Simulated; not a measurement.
Runs of the program on Ti2O. Symmetry: P-3m1, No. 164, trigonal system. Conventional cell: a = 2.919 Å, b = 2.919 Å, c = 4.713 Å, α = 90.00°, β = 90.00°, γ = 120.00°. Ti (site symmetry 3m) is surrounded by 3 O at 2.14 Å. Around O (site symmetry -3m) lie 6 Ti at 2.14 Å.

```csv
task,level,potentials or basis,cell,k mesh,cutoff (eV),smearing,other keys,mesh quality,gap on the mesh (eV),pressure (GPa),largest force (eV/Å)
electron localisation function,RPBE+D3(BJ),PseudoDojo stringent (PBE files),as given,10 × 10 × 6,1252,cold 0.1 eV,-,not flagged,none,(a),1.26
single point,r2SCANh,built-in PAW,as given,5 × 5 × 3,500,fermi-dirac 0.1 eV,-,coarse,none,7.3,(b)
electron localisation function,HSE06,built-in PAW,as given,6 × 6 × 3,420,gaussian 0.15 eV,-,coarse,none,6.0,0.89
single point,r2SCAN+rVV10,JTH PAW,cell strained at random at fixed volume,8 × 8 × 5,600,fermi-dirac 0.05 eV,"basis.ecutwfc = 600 eV; kpoints.mp_grid.shift = [0.5, 0.5, 0.5]",not flagged,none,9.0,1.07
```

Alike in all rows: no spin polarisation.

Estimate the missing entries.

(a) -25.2; (b) 0.90.

Caveats: some runs use coarse meshes; semilocal functionals often make such compounds metallic where correlation or magnetic order opens a gap, which also shifts bond lengths (some runs); pairwise dispersion overbinds metals, which lowers pressure and volume (some runs); the PAW data sets come from PBE, with cores solved anew for the run's functional, which leaves a small shift of forces and pressure (some runs); the thresholds are loose for stress (some runs); the potentials were made for another functional, which shifts forces and pressure (some runs); so large a pressure means that the cell lies far from this level's equilibrium, or that cutoff or potentials fall short (some runs); the cutoff lies under the one recommended for these potentials (some runs).

A gap of «none» marks a metal or a gap under the smearing width.

Timing: 4 timed runs behind this (inputs of 3 atoms) took 6.2 to 15 s of wall time each, on 2 threads of Arm Neoverse V2. For example: r2SCANh single point, 12 s. Launch command: `dft run input.yaml --threads 2 --pin off --max-ram 5120MiB --backend cpu --events-out ev --progress --plain --runs-dir out`. The hosts were shared with other jobs. The program was a development build.
